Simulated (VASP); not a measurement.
Input of a VASP 6.6.1 run:

INCAR

```
ALGO = Normal ; EDIFF = 1E-6
ENCUT = 520 ; GGA = PS
ISIF = 2 ; ISMEAR = 1
ISPIN = 2 ; LASPH = True
LCHARG = False ; LMAXMIX = 4
LORBIT = 11 ; LREAL = False
LWAVE = False ; MAGMOM = 1 0
NBANDS = 16 ; NELM = 150
PREC = Accurate ; SIGMA = 0.1
```

Contents of KPOINTS:

```
k-points
0
Gamma
  11 11 11
```

Contents of POSCAR:

```
NiH
1.0
    0.0000000000      1.8864499103      1.8864499103
    1.8864499103      0.0000000000      1.8864499103
    1.8864499103      1.8864499103      0.0000000000
Ni H
1 1
Direct
    0.0000000000      0.0000000000      0.0000000000
    0.5000000000      0.5000000000      0.5000000000
```

Potentials or basis: VASP PAW PBE potentials, release 64 (Ni, H).

Run with:

```bash
$ cat potpaw_PBE.64/Ni/POTCAR potpaw_PBE.64/H/POTCAR > POTCAR
$ mpirun -np 1 vasp_std > vasp.out
```

Q: What does it give for the band gap on the k mesh?

A: None (metal or under the smearing width).

Q: Estimate the net moment.

A: 0.00 μB per cell.

Q: What does it give for the pressure?

A: -15.2 GPa.

Caveat: so large a pressure means that the cell lies far from this level's equilibrium, or that cutoff or potentials fall short; the potentials were made for another functional, which shifts forces and pressure.

Time and hardware: the PBEsol single point behind this (2 atoms in its input) took 13 s on one MPI rank of Intel Xeon 6975P-C (Granite Rapids). The host was shared with other jobs.
